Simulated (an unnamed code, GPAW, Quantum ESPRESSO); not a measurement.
TiRh: programs and potentials compared

```xyz
2
Lattice="2.9880 0.0000 0.0000 0.0000 2.9880 0.0000 0.0000 0.0000 3.3500" Properties=species:S:1:pos:R:3 pbc="T T T"
Rh    0.0000    0.0000    0.0000
Ti    1.4940    1.4940    1.6750
```

Alike in all runs: task band structure; functional PBEsol; k mesh 9 × 9 × 8; occupations fermi-dirac, width 0.05 eV; no spin polarisation; no spin-orbit coupling. Pressure is positive in compression and, in plane waves, holds the error of the finite cutoff, which the unnamed code's Pulay term estimates and takes out.

```json
{"program and potentials": "GPAW, PAW data sets generated for this functional", "plane-wave cutoff (eV)": "600", "notes": "13.5 valence electrons an atom on average", "pressure (GPa)": "-5.90"}
{"program and potentials": "unnamed code, all-electron LAPW, scalar-relativistic", "plane-wave cutoff (eV)": "-", "notes": "-", "pressure (GPa)": "-6.73"}
{"program and potentials": "unnamed code, PAW datasets made for the crystal", "plane-wave cutoff (eV)": "300", "notes": "6.5 valence electrons an atom on average", "pressure (GPa)": "-6.72"}
{"program and potentials": "Quantum ESPRESSO, GBRV 1.5 PBEsol", "plane-wave cutoff (eV)": "612", "notes": "13.5 valence electrons an atom on average", "pressure (GPa)": "-6.69"}
```

The pressure spans -6.73 (unnamed code, all-electron LAPW, scalar-relativistic) to -5.90 GPa (GPAW, PAW data sets generated for this functional), with all-electron results at -6.73.

The functional is the same throughout but for its coding, so the spread measures potentials, basis and numerics; runs on potential files found faulty are left out.

Wall-clock times with 2 atoms in the input: PBEsol band structure in the unnamed code (2 runs), 25 to 42 s each on one thread. They ran on various Arm Neoverse and Intel Xeon processors. Each time covers all that its run computed. The hosts were shared with other jobs. The unnamed code was a development build. The version of Quantum ESPRESSO was 7.5.
